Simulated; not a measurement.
# AlH3: checks on the settings of a gradient run

Aim: follow the field gradients at the nuclei of AlH3 through further changes. The cell is a COD entry. Its positions were relaxed in an earlier run. Planned: a check of xc with lower_state_search with grid; a check of width with method.

Program: an electronic-structure code. Level of theory: DFT, PBE, plane-wave PAW, default files, scalar-relativistic, as far as a step names no other. These are calculated values, not measurements.

### Step 1. The starting structure

The structure is trigonal, space group R-3c (No. 167). Conventional cell: a = 4.431 Å, b = 4.431 Å, c = 11.774 Å, α = 90.00°, β = 90.00°, γ = 120.00°. Al (site symmetry -3) is surrounded by 6 H at 1.72 Å. Around H (site symmetry 2) lie 2 Al at 1.72 Å.

As a file:

```cif
data_structure
_symmetry_space_group_name_H-M 'R-3c:H'
_symmetry_Int_Tables_number 167
_cell_length_a 4.4309
_cell_length_b 4.4309
_cell_length_c 11.7744
_cell_angle_alpha 90.000
_cell_angle_beta 90.000
_cell_angle_gamma 120.000
_cell_volume 200.19
loop_
_atom_site_label
_atom_site_type_symbol
_atom_site_symmetry_multiplicity
_atom_site_Wyckoff_symbol
_atom_site_fract_x
_atom_site_fract_y
_atom_site_fract_z
_atom_site_occupancy
Al1 Al 6 b 0.00000 0.00000 0.50000 1
H1 H 18 e 0.96822 0.66667 0.41667 1
```

The earlier run gave: gap on the mesh 2.39 eV, largest force 0.001 eV/Å, pressure 0.9 GPa.

Site by site (atoms counted from 1):

| site | atoms | first shell | V_zz (10²¹ V/m²) | η | C_Q (MHz) |
| --- | --- | --- | --- | --- | --- |
| Al | 1, 2 | 6 H at 1.72 Å | 0.008 | 0.00 | 0.027 (²⁷Al) |
| H | 3, 4, 5, 6, … | 2 Al at 1.72 Å, angle 139°; also 2 Al at 3.18 Å | 1.25 | 0.17 | 0.086 (²H) |

V_zz is the principal component of the electric field gradient with the largest magnitude, η = (V_xx − V_yy)/V_zz and C_Q = eQV_zz/h. Quadrupole moments are those of Pyykkö's year-2017 table.

### Step 2. Trying other settings (hamiltonian.xc = pbesol, scf.lower_state_search = light, kpoints.mp_grid.grid = [10, 10, 10])

File input.yaml:

```yaml
crystal:
  lattice:
    - [2.2154495753, 1.2790904087, 3.9248]
    - [-2.2154495753, 1.2790904087, 3.9248]
    - [0.0, -2.5581808173, 3.9248]
  atoms:
    - { symbol: Al, position: [0.0, 0.0, 0.0] }
    - { symbol: Al, position: [0.5, 0.5, 0.5] }
    - { symbol: H, position: [0.8848906224, 0.6151093776, 0.25] }
    - { symbol: H, position: [0.25, 0.8848906224, 0.6151093776] }
    - { symbol: H, position: [0.6151093776, 0.25, 0.8848906224] }
    - { symbol: H, position: [0.1151093776, 0.3848906224, 0.75] }
    - { symbol: H, position: [0.75, 0.1151093776, 0.3848906224] }
    - { symbol: H, position: [0.3848906224, 0.75, 0.1151093776] }
kpoints:
  mp_grid: { grid: [10, 10, 10] }
scf:
  occupations: { method: fermi_dirac, width: 0.02 }
  lower_state_search: light
hamiltonian:
  xc: pbesol
  pseudopotentials: { kind: paw }
output:
  forces: true
  stress: true
  populations: true
  efg:
    quadrupole_moments_barn: { Al: 0.1466, H: 0.00285783 }
    contact_densities: true
  write_density: true
  write_potential: true
  elf: true
  volumetric_format: npy
```

Command:

```
dft run input.yaml --threads 1 --pin off --max-ram 2560MiB --backend cpu --events-out ev --progress --plain --runs-dir out
```

Log:

```text
Warning: RAYON_NUM_THREADS=1 ignored (pool sized by the plan → 1); use --threads N
Engine: dft, aarch64-unknown-linux-gnu
Pseudopotentials: kind: paw
Pseudopotential: Al, paw, valence charge 3, recommended cutoff 420 eV (normal), Al.paw
Pseudopotential: H, paw, valence charge 1, recommended cutoff 420 eV (normal), H.paw
Functional definition: PBEsol
  exchange = pbesol_x
  correlation = pbesol_c
Crystal: 8 atoms, lattice volume = 66.732 Å³
Basis set: ecut = 420 eV, 1309 PW (Γ), exchange–correlation on 64×64×64 points (8 copies of the dense FFT grid, shifted against one another)
Bands: 14, of which v1, the nominal top of the filled ones, is band 6 counted from 1 (5 counted from 0)
Symmetry: 12 space group operations
Space group: R-3c (ITA 167), of the structure as read, at distance tolerance 4.1e-5 Å
k-points: 116 of 1000
Non-local potential: Al, projectors of the file, l = 0: 2, l = 1: 2, l = 2: 1
Non-local potential: H, projectors of the file, l = 0: 2, l = 1: 1
PAW form: soft (Blöchl's): semilocal exchange-correlation on the pseudo side does not see the compensation charge
PAW frozen core: Al, regenerated for the run's functional, and the local potential with it (the file was generated under x = pbe(κ = 0.804, μ = 0.2195149727645171), c = pbe(β = 0.06672455060314922))
PAW one-centre angular grid: Al, 110 points (default); XC on 64 Gauss nodes
PAW one-centre angular grid: H, 110 points (default); XC on 64 Gauss nodes
Initial density: superposition of atomic densities (neutral atoms: chi_scale 0, normalization atom), corrected by the library's trained network
Initial wavefunctions: pseudopotential atomic-orbital guess
Functional: x = pbesol(κ = 0.804, μ = 0.12345679012345678), c = pbesol(β = 0.046)
SCF iter   1: F=—  HF=-1142.995762 eV  |F-HF|=—  |Δ(HF+E_count)|=         —  Δρ=7.95e-3  dr2=2.74e-2  ethr=1.77e-3  ⟨swp⟩=6.1  Hψ=11020  notcnv=0
preconditioner: auto → none  [insulator: Δε(μ)=2.149 eV  Ē_g=11.171 eV  σ=0.020 eV  W_gap=1.00  n_scr=14 (ndim 8)  ℏωp=15.7 eV  f_vac=0.000  D(μ)=0.00/eV (n_scr^D=0)  ε∞_Penn≈3.0]
SCF iter   2: F=—  HF=-1142.988840 eV  |F-HF|=—  |Δ(HF+E_count)|=   6.92e-3  Δρ=2.85e-3  dr2=3.60e-3  ethr=2.28e-4  ⟨swp⟩=1.0  Hψ=2552  notcnv=0  defer=65
SCF iter   3: F=—  HF=-1142.987910 eV  |F-HF|=—  |Δ(HF+E_count)|=   9.30e-4  Δρ=1.26e-4  dr2=1.07e-5  ethr=3.00e-5  ⟨swp⟩=2.6  Hψ=2194  notcnv=0  defer=269
SCF iter   4: F=—  HF=-1142.987929 eV  |F-HF|=—  |Δ(HF+E_count)|=   1.89e-5  Δρ=2.13e-5  dr2=1.21e-7  ethr=8.93e-8  ⟨swp⟩=2.0  Hψ=2051  notcnv=0  defer=269
iter 5 did not close the SCF: its close was put off for the readings that it lacked (scf_convergence_deferred on its scf_iter line)
SCF iter   5: F=-1142.987929 eV  HF=-1142.987929 eV  |F-HF|=1.60e-9  |Δ(HF+E_count)|=   7.22e-8  Δρ=1.83e-6  dr2=2.29e-9  ethr=1.01e-9  ⟨swp⟩=2.8  Hψ=2061  notcnv=0  defer=269
SCF iter   6: F=-1142.987929 eV  HF=-1142.987929 eV  |F-HF|=2.36e-11  |Δ(HF+E_count)|=   1.81e-9  Δρ=2.04e-7  dr2=1.95e-11  ethr=1.91e-11  ⟨swp⟩=7.9  Hψ=9296  notcnv=0
SCF 1 converged in 6 iterations: F = -1142.987929 eV  dr2 = 1.95e-11
SCF converged after 6 iterations
Free energy (F): -1142.987929 eV
Harris-Foulkes:  -1142.987929 eV  (|F-HF|=2.36e-11)
Internal energy: -1142.987929 eV  (E = F + TS)
E sigma→0 (E₀):  -1142.987929 eV
Fermi energy:    2.343858 eV
--- Per-component energies (eV) ---
  E_band       = -24.009890
  E_kinetic    = 130.983779
  E_local      = -88.740484  (includes V_loc(G=0)·N_el)
  E_nonlocal   = 28.203075
  E_hartree    = 22.366669
  E_xc         = -132.389937
  E_vxc        = -128.245100  (∫ρ·V_xc dr)
  E_paw        = -912.346237  (= ΣΔE_a)
  E_vpaw       = -10.936879  (= ΣTr[D̂ρ^β])
  E_aug_tail   = -0.007640  (compensation charges beyond the density's cutoff)
  E_ewald      = -191.095432
  E_core_change = 0.038278  (= ΣΔE_core)
  E_smearing   = -0.000000  (= −TS)
  E_closure    = -0.000000  (closes the sum)
  Σ components = -1142.987929   (vs F -1142.987929, Δ=0.00e0)
--- Forces (eV/Å), atoms counted from 1 ---
  atom   1  Al    -0.00000000    -0.00000000     0.00000000
  atom   2  Al    -0.00000000     0.00000000    -0.00000000
  atom   3  H      0.06254826     0.00000000    -0.00000000
  atom   4  H     -0.03127413     0.05416839    -0.00000000
  atom   5  H     -0.03127413    -0.05416839     0.00000000
  atom   6  H     -0.06254826    -0.00000000     0.00000000
  atom   7  H      0.03127413    -0.05416839     0.00000000
  atom   8  H      0.03127413     0.05416839    -0.00000000
  max |Σ_I F_I| component: 6.94e-18 eV/Å
--- Stress (GPa, compression-positive) ---
       -0.123668       0.000000      -0.000000
        0.000000      -0.123668       0.000000
       -0.000000       0.000000      -0.055722
  P = ⅓ Tr σ = -0.1010 GPa (-1.010 kbar)
--- PAW observables at the nuclei: V_zz in 10²¹ V/m², potentials from the cell's mean, atoms counted from 1 ---
  atom   1  Al V_zz =    +0.001348   η = 0.0000   by run symmetry: allowed   C_q = +0.0048 MHz
            electrostatic potential = -1223.621043 V   contact ρ = 10040.042177 e/Å³
  atom   2  Al V_zz =    +0.001348   η = 0.0000   by run symmetry: allowed   C_q = +0.0048 MHz
            electrostatic potential = -1223.621043 V   contact ρ = 10040.042177 e/Å³
  atom   3  H  V_zz =    +1.260914   η = 0.1702   by run symmetry: allowed   C_q = +0.0871 MHz
            electrostatic potential = -38.597306 V   contact ρ = 2.985097 e/Å³
  atom   4  H  V_zz =    +1.260914   η = 0.1702   by run symmetry: allowed   C_q = +0.0871 MHz
            electrostatic potential = -38.597306 V   contact ρ = 2.985097 e/Å³
  atom   5  H  V_zz =    +1.260914   η = 0.1702   by run symmetry: allowed   C_q = +0.0871 MHz
            electrostatic potential = -38.597306 V   contact ρ = 2.985097 e/Å³
  atom   6  H  V_zz =    +1.260914   η = 0.1702   by run symmetry: allowed   C_q = +0.0871 MHz
            electrostatic potential = -38.597306 V   contact ρ = 2.985097 e/Å³
  atom   7  H  V_zz =    +1.260914   η = 0.1702   by run symmetry: allowed   C_q = +0.0871 MHz
            electrostatic potential = -38.597306 V   contact ρ = 2.985097 e/Å³
  atom   8  H  V_zz =    +1.260914   η = 0.1702   by run symmetry: allowed   C_q = +0.0871 MHz
            electrostatic potential = -38.597306 V   contact ρ = 2.985097 e/Å³
--- Band table (eV; the first three rows and the last of 116) ---
  k-point 0: bands = ["-7.6177", "-1.1728", "-0.5047", "-0.5047", "1.1178", "1.1178", "3.4135", "6.8984", "6.9704", "6.9704", "8.0919", "8.0919", "8.2708", "10.1203"]
  k-point 1: bands = ["-7.5180", "-1.2197", "-0.8639", "-0.5366", "0.9846", "1.0644", "3.6852", "6.7388", "6.8151", "7.3664", "7.4649", "8.2661", "9.2627", "10.7378"]
  k-point 2: bands = ["-7.2205", "-1.9895", "-0.9831", "-0.6004", "0.6459", "0.8785", "4.2002", "6.3768", "6.7702", "7.2891", "7.8983", "9.2329", "10.6552", "12.1565"]
  k-point 115: bands = ["-5.4859", "-5.4859", "-0.0323", "-0.0323", "-0.0323", "-0.0323", "5.9440", "5.9440", "9.3900", "9.3900", "9.3900", "9.3900", "11.0959", "11.0959"]
--- Löwdin populations: 8 sites ---
  site symbol       q [e]
     0     Al      2.3158
     1     Al      2.3158
     2      H      1.2105
     3      H      1.2105
     4      H      1.2105
     5      H      1.2105
     6      H      1.2105
     7      H      1.2105
  spilling = 0.008765 (of n_electrons = 12.000000)
```

Run time: 7.3 s. Hardware: 1 thread of Arm Neoverse V2, shared host; peak memory 0.39 GiB.

The run ends with gap on the mesh 2.21 eV, largest force 0.063 eV/Å, pressure -0.1 GPa.

What changed since step 1 (V_zz in 10²¹ V/m²):

```csv
site,atoms,"V_zz, PBE relaxed","V_zz, new settings","η, PBE relaxed","η, new settings"
Al,"1, 2",0.008,<0.01,0.00,–
H,"3, 4, 5, …",1.25,1.26,0.17,0.17
```

The sizes of the gradients above 0.15 moved by 0.8 % at H (1.251 to 1.261).

The maps below are laid out on this run's own conventional cell (a, b, c = 4.431, 4.431, 11.774 Å).

Density in a lattice plane of the grid's cell (edges 4.43 and 11.77 Å, at 0.000 of the third edge), which holds Al and H.

Values in e/Å³, 12 rows by 6 columns:
```
0.15 0.16 0.08 0.17 1.49 0.39
0.03 0.05 0.13 0.14 0.13 0.06
0.02 0.11 1.52 0.45 0.08 0.04
0.03 0.05 0.13 0.14 0.13 0.06
0.15 0.16 0.08 0.17 1.49 0.39
0.06 0.16 0.13 0.06 0.13 0.16
0.15 0.39 1.49 0.17 0.08 0.16
0.03 0.06 0.13 0.14 0.13 0.05
0.02 0.04 0.08 0.45 1.52 0.11
0.03 0.06 0.13 0.14 0.13 0.05
0.15 0.39 1.49 0.17 0.08 0.16
0.06 0.16 0.13 0.06 0.13 0.16
```
Columns run along the first of these edges and rows up along the second, over one cell in 6 and 12 even steps from the bottom left corner. Atoms in the plane (fractional): Al at (0.00, 0.00), Al at (0.00, 0.50), H at (0.63, 0.25), H at (0.67, 0.58), H at (0.70, 0.92), H at (0.37, 0.75), H at (0.33, 0.42), H at (0.30, 0.08).

ELF in the same plane.

Ten even steps from '0' (0.01) to '9' (1.00):
```
0121049994
1211079995
0001126851
0049972000
0199994000
0049972000
0001126851
1211079995
0121049994
0034101430
0499940121
1599970112
0158621100
0000279940
0000499991
0000279940
0158621100
1599970112
0499940121
0034101430
```
Columns run along the first of these edges and rows up along the second, over one cell in 10 and 20 even steps from the bottom left corner. Atoms in the plane (fractional): Al at (0.00, 0.00), Al at (0.00, 0.50), H at (0.63, 0.25), H at (0.67, 0.58), H at (0.70, 0.92), H at (0.37, 0.75), H at (0.33, 0.42), H at (0.30, 0.08).

Both are smooth fields of the valence electrons: close to the nuclei they are not physical.

Outside the cores ELF peaks at 1.00 at H.

### Step 3. Settings changed: scf.occupations.width = 0.2, scf.occupations.method = methfessel_paxton

input.yaml: that of step 2 with these lines changed.

```diff
@@ -15,8 +15,7 @@
 kpoints:
-  mp_grid: { grid: [10, 10, 10] }
+  mp_grid: { grid: [8, 8, 8] }
 scf:
-  occupations: { method: fermi_dirac, width: 0.02 }
-  lower_state_search: light
+  occupations: { method: methfessel_paxton, width: 0.2 }
 hamiltonian:
-  xc: pbesol
+  xc: pbe
   pseudopotentials: { kind: paw }
@@ -29,5 +28 @@
     contact_densities: true
-  write_density: true
-  write_potential: true
-  elf: true
-  volumetric_format: npy
```

Command:

```
dft run input.yaml --threads 1 --pin off --max-ram 2560MiB --backend cpu --events-out ev --progress --plain --runs-dir out
```

Log:

```text
Warning: RAYON_NUM_THREADS=1 ignored (pool sized by the plan → 1); use --threads N
Engine: dft, aarch64-unknown-linux-gnu
Pseudopotentials: kind: paw
Pseudopotential: Al, paw, valence charge 3, recommended cutoff 420 eV (normal), Al.paw
Pseudopotential: H, paw, valence charge 1, recommended cutoff 420 eV (normal), H.paw
Functional definition: PBE
  parameter kappa = 0.804
  parameter beta = 0.06672455060314922
  exchange = pbe_x(kappa = kappa, mu = beta*pi^2/3)
  correlation = pbe_c(beta = beta)
Crystal: 8 atoms, lattice volume = 66.732 Å³
Basis set: ecut = 420 eV, 1309 PW (Γ), exchange–correlation on 64×64×64 points (8 copies of the dense FFT grid, shifted against one another)
Bands: 14, of which v1, the nominal top of the filled ones, is band 6 counted from 1 (5 counted from 0)
Symmetry: 12 space group operations
Space group: R-3c (ITA 167), of the structure as read, at distance tolerance 4.1e-5 Å
k-points: 65 of 512
Non-local potential: Al, projectors of the file, l = 0: 2, l = 1: 2, l = 2: 1
Non-local potential: H, projectors of the file, l = 0: 2, l = 1: 1
PAW form: soft (Blöchl's): semilocal exchange-correlation on the pseudo side does not see the compensation charge
PAW one-centre angular grid: Al, 110 points (default); XC on 64 Gauss nodes
PAW one-centre angular grid: H, 110 points (default); XC on 64 Gauss nodes
Initial density: superposition of atomic densities (neutral atoms: chi_scale 0, normalization atom), corrected by the library's trained network
Initial wavefunctions: pseudopotential atomic-orbital guess
Functional: x = pbe(κ = 0.804, μ = 0.2195149727645171), c = pbe(β = 0.06672455060314922)
SCF iter   1: F=—  HF=-1170.254569 eV  |F-HF|=—  |Δ(HF+E_count)|=         —  Δρ=6.98e-4  dr2=1.58e-4  ethr=1.77e-3  ⟨swp⟩=5.9  Hψ=5765  notcnv=0
preconditioner: auto → none  [insulator: Δε(μ)=2.392 eV  Ē_g=11.350 eV  σ=0.200 eV  W_gap=1.00  n_scr=14 (ndim 8)  ℏωp=15.7 eV  f_vac=0.000  D(μ)=-0.00/eV (n_scr^D=0)  ε∞_Penn≈2.9]
SCF iter   2: F=—  HF=-1170.255379 eV  |F-HF|=—  |Δ(HF+E_count)|=   8.10e-4  S|Δr|=    0.00e0  Δρ=3.75e-4  dr2=3.62e-5  ethr=1.32e-6  ⟨swp⟩=2.2  Hψ=1820  notcnv=0
SCF iter   3: F=—  HF=-1170.255611 eV  |F-HF|=—  |Δ(HF+E_count)|=   2.32e-4  S|Δr|=    0.00e0  Δρ=6.36e-5  dr2=1.56e-6  ethr=3.01e-7  ⟨swp⟩=2.0  Hψ=1155  notcnv=0
SCF iter   4: F=—  HF=-1170.255614 eV  |F-HF|=—  |Δ(HF+E_count)|=   3.26e-6  S|Δr|=    0.00e0  Δρ=2.04e-5  dr2=2.12e-7  ethr=1.30e-8  ⟨swp⟩=2.3  Hψ=1178  notcnv=0
SCF iter   5: F=-1170.255614 eV  HF=-1170.255614 eV  |F-HF|=1.11e-9  |Δ(HF+E_count)|=   6.60e-8  S|Δr|=    0.00e0  Δρ=3.43e-6  dr2=5.82e-9  ethr=8.33e-10  ⟨swp⟩=7.5  Hψ=4517  notcnv=0
SCF 1 converged in 5 iterations: F = -1170.255614 eV  dr2 = 5.82e-9
SCF converged after 5 iterations
Stability not checked: this state was not tested for a lower state beside it, because cold or Methfessel-Paxton smearing, or corrected tetrahedra, fill the levels in a way that the test cannot read (fill_not_monotonic; see scf.lower_state_search)
Free energy (F): -1170.255614 eV
Harris-Foulkes:  -1170.255614 eV  (|F-HF|=1.11e-9)
Internal energy: -1170.255614 eV  (E = F + TS)
E sigma→0 (E₀):  -1170.255614 eV
Fermi energy:    2.372568 eV
Step filling:    the computed levels leave a gap of 2.3876 eV = 11.9 smearing widths at the electron count; against every level under it full and every level over it empty, smearing changes F+E_penalty+E_count by +3.79e-16 meV and its σ→0 estimate by -6.52e-15 meV
--- Per-component energies (eV) ---
  E_band       = -23.756316
  E_kinetic    = 133.120705
  E_local      = -91.354962  (includes V_loc(G=0)·N_el)
  E_nonlocal   = 28.317607
  E_hartree    = 23.476604
  E_xc         = -134.878923
  E_vxc        = -129.529674  (∫ρ·V_xc dr)
  E_paw        = -937.833288  (= ΣΔE_a)
  E_vpaw       = -11.255717  (= ΣTr[D̂ρ^β])
  E_aug_tail   = -0.007924  (compensation charges beyond the density's cutoff)
  E_ewald      = -191.095432
  E_smearing   = 0.000000  (= −TS)
  E_closure    = -0.000000  (closes the sum)
  Σ components = -1170.255614   (vs F -1170.255614, Δ=0.00e0)
--- Forces (eV/Å), atoms counted from 1 ---
  atom   1  Al    -0.00000000    -0.00000000    -0.00000000
  atom   2  Al    -0.00000000     0.00000000    -0.00000000
  atom   3  H     -0.00136792     0.00000000    -0.00000000
  atom   4  H      0.00068396    -0.00118466     0.00000000
  atom   5  H      0.00068396     0.00118466    -0.00000000
  atom   6  H      0.00136792    -0.00000000     0.00000000
  atom   7  H     -0.00068396     0.00118466    -0.00000000
  atom   8  H     -0.00068396    -0.00118466     0.00000000
  max |Σ_I F_I| component: 2.17e-19 eV/Å
--- Stress (GPa, compression-positive) ---
        0.852060       0.000000      -0.000000
        0.000000       0.852060       0.000000
       -0.000000       0.000000       1.112345
  P = ⅓ Tr σ = 0.9388 GPa (9.388 kbar)
--- PAW observables at the nuclei: V_zz in 10²¹ V/m², potentials from the cell's mean, atoms counted from 1 ---
  atom   1  Al V_zz =    +0.007670   η = 0.0000   by run symmetry: allowed   C_q = +0.0272 MHz
            electrostatic potential = -1223.553881 V   contact ρ = 10081.352650 e/Å³
  atom   2  Al V_zz =    +0.007670   η = 0.0000   by run symmetry: allowed   C_q = +0.0272 MHz
            electrostatic potential = -1223.553881 V   contact ρ = 10081.352650 e/Å³
  atom   3  H  V_zz =    +1.251068   η = 0.1686   by run symmetry: allowed   C_q = +0.0865 MHz
            electrostatic potential = -39.120432 V   contact ρ = 3.116111 e/Å³
  atom   4  H  V_zz =    +1.251068   η = 0.1686   by run symmetry: allowed   C_q = +0.0865 MHz
            electrostatic potential = -39.120432 V   contact ρ = 3.116111 e/Å³
  atom   5  H  V_zz =    +1.251068   η = 0.1686   by run symmetry: allowed   C_q = +0.0865 MHz
            electrostatic potential = -39.120432 V   contact ρ = 3.116111 e/Å³
  atom   6  H  V_zz =    +1.251068   η = 0.1686   by run symmetry: allowed   C_q = +0.0865 MHz
            electrostatic potential = -39.120432 V   contact ρ = 3.116111 e/Å³
  atom   7  H  V_zz =    +1.251068   η = 0.1686   by run symmetry: allowed   C_q = +0.0865 MHz
            electrostatic potential = -39.120432 V   contact ρ = 3.116111 e/Å³
  atom   8  H  V_zz =    +1.251068   η = 0.1686   by run symmetry: allowed   C_q = +0.0865 MHz
            electrostatic potential = -39.120432 V   contact ρ = 3.116111 e/Å³
--- Band table (eV; the first three rows and the last of 65) ---
  k-point 0: bands = ["-7.5301", "-1.1733", "-0.5254", "-0.5254", "1.0688", "1.0688", "3.5377", "7.1434", "7.1434", "7.1617", "8.3272", "8.3272", "8.4606", "10.4478"]
  k-point 1: bands = ["-7.3756", "-1.3121", "-0.9660", "-0.5691", "0.8733", "0.9852", "3.9290", "6.9112", "6.9459", "7.5790", "7.7195", "8.6327", "9.7813", "11.3428"]
  k-point 2: bands = ["-6.9155", "-2.5066", "-0.9240", "-0.6357", "0.4215", "0.6971", "4.5495", "6.2876", "7.1298", "7.6350", "8.5366", "10.0895", "11.6291", "13.1994"]
  k-point 64: bands = ["-5.4134", "-5.4134", "-0.0487", "-0.0487", "-0.0487", "-0.0487", "6.1352", "6.1352", "9.5601", "9.5601", "9.5601", "9.5601", "11.3021", "11.3021"]
--- Löwdin populations: 8 sites ---
  site symbol       q [e]
     0     Al      2.2600
     1     Al      2.2600
     2      H      1.2288
     3      H      1.2288
     4      H      1.2288
     5      H      1.2288
     6      H      1.2288
     7      H      1.2288
  spilling = 0.008931 (of n_electrons = 12.000000)
```

It took 4.1 s on 1 thread of Arm Neoverse V2, shared host; peak memory 0.35 GiB.

State: gap on the mesh 2.39 eV, largest force 0.001 eV/Å, pressure 0.9 GPa.

Beside the values of step 1 (V_zz in 10²¹ V/m²):

```csv
site,atoms,"V_zz, PBE relaxed","V_zz, new settings","η, PBE relaxed","η, new settings"
Al,"1, 2",0.008,0.008,0.00,0.00
H,"3, 4, 5, …",1.25,1.25,0.17,0.17
```

The sizes of the gradients above 0.15 moved by less than 0.1 % at any site. The free energy stayed within 0.1 meV/atom. These settings are under the usual standard, though here the error is small.

### Step 4. What came out

```
                                                                                                            quantity                                                                value
                                                                                                      state (step 1)  gap on the mesh 2.39 eV, largest force 0.001 eV/Å, pressure 0.9 GPa
                                                                                    V_zz by site, step 1 (10²¹ V/m²)                                                     Al 0.008, H 1.25
                                                                                         largest C_Q in size, step 1                                                   0.086 MHz, ²H at H
step 2 (hamiltonian.xc = pbesol, scf.lower_state_search = light, kpoints.mp_grid.grid = [10, 10, 10]) against step 1                                          0.8 % at H (1.251 to 1.261)
                     step 3 (scf.occupations.width = 0.2, scf.occupations.method = methfessel_paxton) against step 1                         less than 0.1 % at any site; coarse settings
```

What this shows: The largest gradient sits at H (2 Al at 1.72 Å, angle 139°; also 2 Al at 3.18 Å).

The gaps are Kohn-Sham values of a semilocal functional, not quasiparticle or optical gaps. Such gaps usually fall short of the measured ones.
